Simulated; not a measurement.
PbS: the effect of functional

The system is PbS.

```
Pb S
1.0
     2.15410    1.24367    3.51962
    -2.15410    1.24367    3.51962
     0.00000   -2.48734    3.51962
Pb S
1 1
Direct
  0.98057 0.98057 0.98057
  0.47504 0.47504 0.47504
```

The cell is a database's computed one.

The cell isn't the ideal one: volume scaled by 1.06.

Alike in all runs:

- Program: an electronic-structure code
- Task: single point
- Potentials or basis: all-electron LAPW, scalar-relativistic
- Cutoff: 172 eV (chosen from the basis error)
- Basis error allowed: 0.001 eV/atom
- k mesh: 8 × 8 × 8
- Occupations: fermi-dirac, width 0.05 eV
- Spin: no spin polarisation

```csv
functional,gap on the mesh (eV),pressure (GPa),largest force (eV/Å)
LDA,?,?,?
PBEsol,0.53,-4.6,0.02
r2SCAN,0.90,-3.0,0.02
```

What does the run with functional LDA give?

gap on the mesh 0.49 eV; pressure -6.1 GPa; largest force 0.03 eV/Å.

Caveats: spin-orbit coupling is left out, which as a rule narrows the gap of such compounds by several tenths of an eV.

A k mesh can miss the band edges.

Wall times with 2 atoms in the input: LDA single point, 14 s; PBEsol single point, 15 s; r2SCAN single point, 19 s. They ran on one thread of Intel Xeon Platinum 8488C (Sapphire Rapids). Each time covers all that its run computed. The hosts were shared, and the program was a development build.
